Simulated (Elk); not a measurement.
Band structure of YN

```yaml
crystal:
  lattice:
    - [0.00000, 2.44836, 2.44836]
    - [2.44836, 0.00000, 2.44836]
    - [2.44836, 2.44836, 0.00000]
  atoms:
    - { symbol: Y, position: [0.00000, 0.00000, 0.00000] }
    - { symbol: N, position: [0.50000, 0.50000, 0.50000] }
```

Atoms are numbered in the order listed.

The conventional cell has a = 4.897 Å, b = 4.897 Å, c = 4.897 Å, α = 90.00°, β = 90.00°, γ = 90.00°. Around Y (atom 1) lie 6 N at 2.45 Å. Around N (atom 2) lie 6 Y at 2.45 Å.

Structure from Materials Project entry mp-2114 (possibly hypothetical), not relaxed further.

These are results of DFT, PBE, all-electron APW+lo, Dirac cores, scalar-relativistic bands with second-variational spin-orbit coupling (Elk 11.2.3 with local patches), not measurements.

Settings: a Γ-centred 12×12×12 k mesh, Fermi–Dirac smearing of 0.0544 eV, R·Kmax = 8 on the mean sphere radius, lmax = 10, no spin polarisation; no run of a second program bears this one out, and levels, gaps and moments can depend on Elk's basis and start; second-variational spin–orbit splittings of p shells run somewhat low.

Points in fractions of the reciprocal vectors of this cell: Γ (0, 0, 0), X (0.5, 0, 0.5), U (0.625, 0.25, 0.625), K (0.375, 0.375, 0.75), L (0.5, 0.5, 0.5), W (0.5, 0.25, 0.75). The path joins them by straight lines in the order Γ–X–U–K–Γ–L–W–X; legs that retrace an earlier one aren't tabulated. Energies are in eV from the top of the valence band.

(1) Is there a gap, and where are the band edges?

(2) List the levels between -8 and 6 eV at the symmetry points.

(3) What is the character of the state at the top of the valence band on the path?

(4) What is the character of the state at the bottom of the conduction band on the path?

Answers

(1) 0.18 eV, indirect from Γ to X (0.5, 0, 0.5) (so small a gap may close at points that the mesh and path miss).

(2) 
Γ: -0.05 (×2), 0.00 (×4), 3.11 (×4), 3.16 (×2), 4.12 (×2), 5.12 (×4)
X: -1.53 (×2), -0.45 (×2), -0.37 (×2), 0.18 (×2)
U: -2.21 (×2), -1.62 (×2), -1.32 (×2), 2.44 (×2)
K: -2.21 (×2), -1.62 (×2), -1.32 (×2), 2.44 (×2)
L: -4.07 (×2), -2.26 (×4), 5.66 (×2)
W: -2.16 (×2), -1.63 (×2), -1.50 (×2), 3.98 (×2), 4.00 (×2)

(3) N p 69 %, Y f 3 % inside the spheres, with 26 % between them (or in higher l).

(4) Y d 45 % inside the spheres, with 53 % between them (or in higher l).

The Elk run behind this (2 atoms in its input) took 3.5 min (wall time) on one thread (processor not recorded).
